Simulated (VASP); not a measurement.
Li2HN, 4 atoms in the cell. The structure is orthorhombic, space group Imm2 (No. 44). The conventional cell has a = 3.546 Å, b = 5.415 Å, c = 3.455 Å, α = 90.00°, β = 90.00°, γ = 90.00°. Li (site symmetry m) has 1 H at 1.82 Å as nearest neighbours. H (site symmetry mm2) has 1 N at 1.03 Å as nearest neighbours. N (site symmetry mm2) is surrounded by 1 H at 1.03 Å. The cell comes from a database or a generator and needn't be the stable form of this composition.

| Property | Result |
| --- | --- |
| Program | VASP 6.6.1 |
| Task | single point |
| Functional | PBE |
| Potentials or basis | VASP PAW PBE potentials, release 64 (Li_sv, H, N) |
| Cutoff | 520 eV |
| k mesh | 6 × 6 × 6 |
| Occupations | gaussian, width 0.1 eV |
| Spin | no spin polarisation |
| Dipole correction | no |
| Further INCAR settings | ALGO = Fast; EDIFF = 1e-07; NBANDS = 14 |

Potentials or basis: VASP PAW PBE potentials, release 64 (Li_sv, H, N).

Command:

```console
$ cat potpaw_PBE.64/Li_sv/POTCAR potpaw_PBE.64/H/POTCAR potpaw_PBE.64/N/POTCAR > POTCAR
$ mpirun -np 1 vasp_std > vasp.out
```

Hardware: 1 thread of AMD EPYC 9R45 (Zen 5), on a shared host.

Task: How long does it take, and how much memory?

Result: Run time: 28 s on 1 thread of AMD EPYC 9R45 (Zen 5), with other jobs on the host, peak memory 0.12 GiB. Counts: scf iterations 21, k points 46.
